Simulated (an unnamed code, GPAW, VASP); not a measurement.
## SiC: 3 runs at one level of theory

```xyz
2
Lattice="0.0000 2.1790 2.1790 2.1790 0.0000 2.1790 2.1790 2.1790 0.0000" Properties=species:S:1:pos:R:3 pbc="T T T"
Si    0.0000    0.0000    0.0000
C     3.2685    3.2685    3.2685
```

Alike in all runs: task single point; functional PBE; k mesh 10 × 10 × 10; occupations gaussian, width 0.017 eV; no spin polarisation; no spin-orbit coupling. Pressure is positive in compression and, in plane waves, holds the error of the finite cutoff.

| program and potentials | plane-wave cutoff (eV) | notes | band gap (eV) | pressure (GPa) |
| --- | --- | --- | --- | --- |
| unnamed code, all-electron LAPW, scalar-relativistic | - | - | ? | ? |
| GPAW, GPAW PAW data sets (gpaw-data 1.2.1) | 800 | - | 1.35 | 4.51 |
| VASP, PBE PAW files C, Si, 520 eV | 520 | - | 1.36 | 3.21 |

Problem. Estimate from the other rows what the run with the unnamed code, all-electron LAPW, scalar-relativistic gave.

Solution. Band gap 1.36 eV; pressure 3.28 GPa. The other rows, which needn't bracket it: band gap 1.35 to 1.36; pressure 3.21 to 4.51.

Cost of the runs:

- unnamed code: 4.8 s of wall time on 1 thread of an Intel Xeon Platinum 8488C (Sapphire Rapids), started by `dft run input.yaml --threads 1 --pin off --max-ram 3072MiB --backend cpu --events-out ev --progress --plain --runs-dir out`.
- GPAW: started by `OMP_NUM_THREADS=1 python run.py`.
- VASP: started by `mpirun -np 1 vasp_std > vasp.out`.

Timed once on a shared host, so it is rough. A time includes anything else that the run computed. The unnamed code was a development build.
